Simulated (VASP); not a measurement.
# FeSi2 (Linzhiite) (P4/mmm) in VASP: a series of runs, part 2 of 2

VASP 6.6.1. Earlier steps stand in the parts before.

### 5 Single point, r2SCAN, collinear spin, ferromagnetic start

INCAR

```
SYSTEM = FeSi2
PREC = Accurate
ENCUT = 450
EDIFF = 1E-6
ISMEAR = 1
SIGMA = 0.05
LREAL = .False.
LASPH = .True.
NELM = 100
ALGO = Normal
ISIF = 2
LWAVE = .False.
LCHARG = .False.
ISPIN = 2
MAGMOM = 3 0 0
LORBIT = 11
LMAXMIX = 4
METAGGA = R2SCAN
LMIXTAU = .True.
ADDGRID = .False.
```

KPOINTS

```
regular mesh
0
Gamma
  9 9 5
  0 0 0
```

POSCAR

```
FeSi2
1.0
    2.6840000000      0.0000000000      0.0000000000
    0.0000000000      2.6840000000      0.0000000000
    0.0000000000      0.0000000000      5.1280000000
Fe Si
1 2
Direct
    0.0000000000      0.0000000000      0.0000000000
    0.5000000000      0.5000000000      0.7300000000
    0.5000000000      0.5000000000      0.2700000000
```

Potentials or basis: VASP PAW PBE potentials, release 64 (Fe, Si).

Launch:

```
$ cat potpaw_PBE.64/Fe/POTCAR potpaw_PBE.64/Si/POTCAR > POTCAR
$ mpirun -np 1 vasp_std > vasp.out
```

OUTCAR:

```text
SYSTEM = FeSi2
   PREC = Accurate
   ENCUT = 450
   EDIFF = 1E-6
   ISMEAR = 1
   LREAL = .False.
   LASPH = .True.
   NELM = 100
   ISIF = 2
   ISPIN = 2
   LORBIT = 11
   METAGGA = R2SCAN

 Found     45 irreducible k-points:

 Following reciprocal coordinates:
            Coordinates               Weight
  0.000000  0.000000  0.000000      1.000000
  0.111111  0.000000  0.000000      4.000000
  0.222222  0.000000  0.000000      4.000000
  0.333333  0.000000  0.000000      4.000000
  0.444444  0.000000  0.000000      4.000000
  0.111111  0.111111  0.000000      4.000000
   k-points           NKPTS =     45   k-points in BZ     NKDIM =     45   number of bands    NBANDS=     14
   number of dos      NEDOS =    301   number of ions     NIONS =      3
   total plane-waves  NPLWV =  14400
   dimension x,y,z NGX =    20 NGY =   20 NGZ =   36
   dimension x,y,z NGXF=    40 NGYF=   40 NGZF=   72
   ions per type =               1   2
   NGX,Y,Z   is equivalent  to a cutoff of  12.39, 12.39, 11.67 a.u.
   NGXF,Y,Z  is equivalent  to a cutoff of  24.78, 24.78, 23.34 a.u.
 SYSTEM =  FeSi2
   PREC   = accura    normal or accurate (medium, high low for compatibility)
   ISTART =      0    job   : 0-new  1-cont  2-samecut
   ICHARG =      2    charge: 1-file 2-atom 10-const
   ISPIN  =      2    spin polarized calculation?
   LNONCOLLINEAR =      F non collinear calculations
   LSORBIT =      F    spin-orbit coupling
   LASPH  =      T    aspherical Exc in radial PAW
   ENCUT  =  450.0 eV  33.07 Ry    5.75 a.u.   4.64  4.64  8.87*2*pi/ulx,y,z
   NELM   =    100;   NELMIN=  2; NELMDL= -5     # of ELM steps
   EDIFF  = 0.1E-05   stopping-criterion for ELM
   LREAL  =      F    real-space projection
   EDIFFG = 0.1E-04   stopping-criterion for IOM
   NSW    =      0    number of steps for IOM
   IBRION =     -1    ionic relax: 0-MD 1-quasi-New 2-CG
   NFREE  =      0    steps in history (QN), initial steepest desc. (CG)
   ISIF   =      2    stress and relaxation
   ISYM   =      2    0-nonsym 1-usesym 2-fastsym
   POTIM  = 0.5000    time-step for ionic-motion
   TEBEG  =    0.0;   TEEND  =   0.0 temperature during run
   PSTRESS=    0.0 pullay stress
   NELECT =      16.0000    total number of electrons
   NUPDOWN=      -1.0000    fix difference up-down
   EMIN   =  10.00;   EMAX   =-10.00  energy-range for DOS
[... 148 lines left out ...]

 spin component 2

 k-point     1 :       0.0000    0.0000    0.0000
  band No.  band energies     occupation
      1      -4.7393      1.00000
      2       0.2809      1.00000
      3       1.5806      1.00000
      4       6.5572      1.00000
      5       8.3624      1.00000
      6       8.3974      1.00000
      7       8.3974      1.00000
      8       9.1024      1.00000
      9      14.8614      0.00000
     10      14.8614      0.00000
     11      16.8955      0.00000
     12      17.6096      0.00000
     13      18.3046      0.00000
     14      18.5215      0.00000
[... 71 lines left out ...]
      1      -4.2112      1.00000
      2       0.6562      1.00000
      3       2.0753      1.00000
      4       6.5150      1.00000
      5       7.9487      1.00000
      6       8.2619      1.00000
      7       8.4997      1.00000
      8       8.6788      1.00000
      9      12.6771      0.00000
     10      13.5635      0.00000
     11      16.4311      0.00000
     12      17.5062      0.00000
     13      18.5913      0.00000
     14      19.5119      0.00000

 [... further k-points ...]

------------------------ aborting loop because EDIFF is reached ----------------------------------------

  FORCE on cell =-STRESS in cart. coord.  units (eV):
  Direction    XX          YY          ZZ          XY          YZ          ZX
  --------------------------------------------------------------------------------------
  -------------------------------------------------------------------------------------
  Total       -0.1520510     -0.1520510     -0.4708187      0.0000000      0.0000000     -0.0000000
  in kB       -6.5945758     -6.5945758    -20.4197893      0.0000000      0.0000000     -0.0000000
  external PRESSURE =     -11.2029803 kB  Pullay stress =       0.0000000 kB

 VOLUME and BASIS-vectors are now :
 -----------------------------------------------------------------------------
  energy-cutoff  :      450.00
  volume of cell :       36.94
      direct lattice vectors                 reciprocal lattice vectors
     2.684000000  0.000000000  0.000000000     0.372578241  0.000000000  0.000000000
     0.000000000  2.684000000  0.000000000     0.000000000  0.372578241  0.000000000
     0.000000000  0.000000000  5.128000000     0.000000000  0.000000000  0.195007800

 POSITION                                       TOTAL-FORCE (eV/Angst)
 -----------------------------------------------------------------------------------
      0.00000      0.00000      0.00000        -0.000000      0.000000      0.000000
      1.34200      1.34200      3.74344         0.000000      0.000000     -0.223077
      1.34200      1.34200      1.38456        -0.000000     -0.000000      0.223077
 -----------------------------------------------------------------------------------
    total drift:                               -0.000000     -0.000000      0.000000

  FREE ENERGIE OF THE ION-ELECTRON SYSTEM (eV)
  ---------------------------------------------------
  free  energy   TOTEN  =       -32.5601243090 eV

  energy  without entropy=      -32.5601344599  energy(sigma->0) =      -32.56012769

 total charge

# of ion       s       p       d       tot
------------------------------------------
    1        0.473   0.734   6.681   7.888
    2        0.723   0.908   0.000   1.630
    3        0.723   0.908   0.000   1.630
--------------------------------------------------
tot          1.918   2.549   6.681  11.148

 magnetization (x)

# of ion       s       p       d       tot
------------------------------------------
    1       -0.001  -0.006   0.125   0.119
    2       -0.001  -0.002   0.000  -0.003
    3       -0.001  -0.002   0.000  -0.003
--------------------------------------------------
tot         -0.003  -0.010   0.125   0.112
```

OSZICAR:

```text
N       E                     dE             d eps       ncg     rms          rms(c)
DAV:   1     0.472880745695E+02    0.47288E+02   -0.65223E+03  2544   0.103E+03
DAV:   2    -0.314031998942E+02   -0.78691E+02   -0.70959E+02  2610   0.213E+02
DAV:   3    -0.348266478909E+02   -0.34234E+01   -0.33161E+01  3438   0.501E+01
DAV:   4    -0.348946245987E+02   -0.67977E-01   -0.67939E-01  2880   0.665E+00
DAV:   5    -0.348964191744E+02   -0.17946E-02   -0.17943E-02  3436   0.114E+00    0.190E+01
DAV:   6    -0.365668489169E+02   -0.16704E+01   -0.26900E+01  3172   0.109E+02    0.194E+01
DAV:   7    -0.322736751062E+02    0.42932E+01   -0.12440E+01  3286   0.872E+01    0.623E+00
DAV:   8    -0.325087858668E+02   -0.23511E+00   -0.89534E-01  3466   0.850E+00    0.435E+00
DAV:   9    -0.325407421269E+02   -0.31956E-01   -0.18105E-01  3190   0.809E+00    0.186E+00
DAV:  10    -0.325552236014E+02   -0.14481E-01   -0.65151E-02  3468   0.476E+00    0.107E+00
DAV:  11    -0.325593967246E+02   -0.41731E-02   -0.79792E-03  3396   0.132E+00    0.373E-01
DAV:  12    -0.325598602797E+02   -0.46356E-03   -0.15089E-03  3666   0.599E-01    0.108E-01
DAV:  13    -0.325600699236E+02   -0.20964E-03   -0.21984E-04  3836   0.198E-01    0.660E-02
DAV:  14    -0.325601130585E+02   -0.43135E-04   -0.50945E-05  3860   0.927E-02    0.355E-02
DAV:  15    -0.325601216530E+02   -0.85944E-05   -0.12780E-05  3624   0.635E-02    0.120E-02
DAV:  16    -0.325601239921E+02   -0.23391E-05   -0.32519E-06  2792   0.267E-02    0.531E-03
DAV:  17    -0.325601243090E+02   -0.31690E-06   -0.53545E-07  1572   0.109E-02
   1 F= -.32560124E+02 E0= -.32560128E+02  d E =0.101510E-04  mag=     0.1015
```

stdout:

```text
POSCAR found type information on POSCAR FeSi
 POSCAR found :  2 types and       3 ions
 scaLAPACK will be used
 -----------------------------------------------------------------------------
|                                                                             |
|                                                                             |
|     You enforced a specific xc type in the INCAR file but a different       |
|     I HOPE YOU KNOW WHAT YOU ARE DOING!                                     |
|                                                                             |
 -----------------------------------------------------------------------------

 LDA part: xc-table for (None), standard interpolation
 POSCAR, INCAR and KPOINTS ok, starting setup
 FFT: planning ... GRIDC
 FFT: planning ... GRID_SOFT
 FFT: planning ... GRID
 WAVECAR not read
 entering main loop
```

The run converged, but some of its settings lie outside the range that counts as converged, so its numbers aren't taken as properties of the crystal.

What came out:

| Item | Value |
| --- | --- |
| Free energy | -32.5601 eV |
| Pressure | -1.1 GPa |
| Largest force | 0.223 eV/Å |
| Band gap on the k mesh | none (metal or under the smearing width) |
| Net moment | 0.10 μB per cell |
| Site moments | Fe +0.12; Si -0.00 μB |
| Valence electrons inside the program's atomic spheres | Fe 7.89; Si 1.63 |

Caveat: the PAW data sets were made with another functional, which shifts forces and pressure a little.
